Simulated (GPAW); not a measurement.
PtSe2 (Sudovikovite):

```
Pt Se
1.0
     3.72400    0.00000    0.00000
    -1.86200    3.22508    0.00000
     0.00000    0.00000    5.06200
Pt Se
1 2
Direct
  0.00000 0.00000 0.00000
  0.66667 0.33333 0.75000
  0.33333 0.66667 0.25000
```

| Property | Result |
| --- | --- |
| Program | GPAW 26.7.0 |
| Task | relaxation of cell and atoms |
| Functional | BP86 |
| Potentials or basis | PAW data sets generated in the run's folder for this functional |
| Cutoff | 600 eV |
| Basis | pw |
| k mesh | 6 × 6 × 4 |
| Occupations | fermi-dirac, width 0.05 eV |
| Spin | no spin polarisation |

At the start: pressure 8.2 GPa; volume 20.27 Å³/atom.

Task: Where does the relaxation end?

Result: Over 16 steps the energy falls by 42.5 meV/atom and the volume is 25.01 Å³/atom (+23.4 %); space group P-3m1 (No. 164, to 0.05 Å).

Step by step:
```tsv
step	energy change (eV)	largest force (eV/Å)	pressure (GPa)	volume (Å³)
1	0.0000	0.6715	8.21	60.80
2	-0.0493	0.3776	5.47	61.70
3	-0.0894	0.1101	0.89	63.53
4	-0.0907	0.1467	0.43	63.80
5	-0.0927	0.1644	-0.07	64.21
6	-0.0952	0.1368	-0.42	64.73
7	-0.0974	0.0636	-0.36	65.10
8	-0.0984	0.0016	-0.07	65.18
9	-0.0991	0.0333	0.18	65.18
10	-0.1004	0.0744	0.52	65.22
11	-0.1033	0.1217	0.94	65.49
12	-0.1081	0.1562	1.29	66.27
13	-0.1146	0.1150	1.18	67.66
14	-0.1241	0.0529	0.77	71.63
15	-0.1264	0.0196	0.36	73.31
16	-0.1275	0.0028	0.06	75.02
```

Final structure:
```
Pt Se
1.0
     3.76304    0.00000    0.00000
    -1.88152    3.25889    0.00000
     0.00000    0.00000    6.11703
Pt Se
1 2
Direct
  0.00000 0.00000 0.00000
  0.66667 0.33333 0.78613
  0.33333 0.66667 0.21387
```

Caveat: the real-space grid changes only in steps as the cell moves; the volume moved by over 15 % at a fixed basis, so the end points are rough; the volume moved by +23 % from the deposited cell, more than functionals usually miss.

Time and hardware: the BP86 cell relaxation behind this (3 atoms in its input) needed 4.1 min on one thread of AMD EPYC 9R14 (Zen 4). The host was shared with other jobs.
